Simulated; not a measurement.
Runs of the program on NbP. The structure is tetragonal, space group I4_1md (No. 109). The conventional cell has a = 3.350 Å, b = 3.350 Å, c = 11.480 Å, α = 90.00°, β = 90.00°, γ = 90.00°. Nb (site symmetry 2mm) has 6 P at 2.55 Å as nearest neighbours. Around P (site symmetry 2mm) lie 6 Nb at 2.55 Å. The cell is a database's computed one.

| task | level | cutoff (eV) | pressure (GPa) | largest force (eV/Å) |
| --- | --- | --- | --- | --- |
| band structure | r2SCAN | 207 | -1.7 | - |
| band structure | PBEsol | 207 | -6.4 | 0.02 |
| band structure | PBE | 207 | (a) | 0.02 |
| band structure | LDA | 207 | -9.3 | (b) |

Alike in all rows: potentials or basis all-electron LAPW, scalar-relativistic; no spin polarisation; cell as given; k mesh 11 × 11 × 11; smearing fermi-dirac 0.05 eV; basis error allowed 0.002 eV/atom.

Problem. Estimate the missing entries.

Solution. (a) -1.1; (b) 0.01.

Not every run made on this cell is shown here.

Wall times with 4 atoms in the input: PBE band structure, 68 s; LDA band structure, 71 s; PBEsol band structure, 73 s; r2SCAN band structure, 74 s. They ran on 2 threads of Arm Neoverse V2. This isn't a like-for-like benchmark. The hosts were shared, and the program was a development build.
